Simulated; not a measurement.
A crystal relaxed with r2SCAN in a plane-wave code has space group R3m:H (No. 160) and a = 3.930 Å, c = 19.260 Å.

```json
{"atom": "Xx", "site": "3a", "x": "0.0000", "y": "0.0000", "z": "0.0024"}
{"atom": "Xx", "site": "3a", "x": "0.3333", "y": "0.6667", "z": "0.1642"}
{"atom": "P", "site": "3a", "x": "0.3333", "y": "0.6667", "z": "0.0416"}
{"atom": "As", "site": "3a", "x": "0.6667", "y": "0.3333", "z": "0.2085"}
```

The r2SCAN gap is direct at Γ: 1.46 eV. With PBE the gap is 1.00 eV and direct, at Γ. Meshes: r2SCAN 8×8×8, PBE 8×8×8.

Q: Which element is Xx?
A. Al
B. B
C. Ga
D. Tl

A: C. Xx is Ga: a 4-atom cell of Ga2AsP (R3m) from a materials database. Ga has 3 P at 2.39 Å and 1 As at 2.45 Å; Ga has 1 P at 2.36 Å and 3 As at 2.42 Å; P has 4 Ga at 2.36–2.39 Å; As has 4 Ga at 2.42–2.45 Å.

Calculated for a static, non-magnetic cell.

The runs are scalar-relativistic, without spin-orbit coupling.

Cost: 5 timed runs behind this (inputs of 4 atoms) took 8.7 to 80 s of wall time each (median 22 s), on 2 threads of Arm Neoverse V2. Of these: PBE band structure, 9.7 s; r2SCAN relaxation, 80 s. Each time covers all that its run computed. The hosts were shared, and the program was a development build.
